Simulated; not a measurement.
## YHSe: the gap under strain

YHSe, P-6m2, a = 3.844 Å, c = 3.917 Å. The structure is a Materials Project entry; whether it is the stable form wasn't checked. The program: PBE, PAW, 420 eV, Γ-centred 9×9×8 mesh on 3 atoms, Gaussian smearing 0.02 eV; no spin polarisation. Series: uniaxial strain along a, with b, c and atoms relaxed; x is the strain in per cent. The gap is sought over the whole zone.

| x (%) | gap y (eV) |
| --- | --- |
| -3.0 | 1.707 |
| -2.0 | 1.650 |
| -1.0 | 1.594 |
| 0.0 | 1.540 |
| 1.0 | 1.486 |
| 2.0 | 1.435 |
| 3.0 | ? |

**Question.** Fit y = E0 + c1 x + c2 x² to the other rows, give the deformation potential for this strain, and predict the missing gap.

**Answer.** Least squares on the rows shown. y = 1.5396 − 0.053779 x + 0.00067857 x². The deformation potential is 100 c1 = -5.38 eV per unit strain. At x = 3.0 the fit asked for gives 1.384 eV. The run gave 1.385 eV, so the fit is 0.001 eV too low, a small miss on the scale of the series.

Spin-orbit coupling is left out; it would lift a valence top of Se p states by 0.1 to 0.15 eV. Semilocal functionals give gaps under the measured ones; changes of the gap mostly carry over better.

Run times: 14 of the runs behind this (inputs of 3 atoms) took 6.3 to 99 s of wall time each (median 34 s), on one thread (processor not recorded). Of these: PBE single point, 6.3 s; PBE cell relaxation (6 runs), 91 to 99 s each. The times give a sense of scale, and aren't a controlled comparison. The program was a development build.
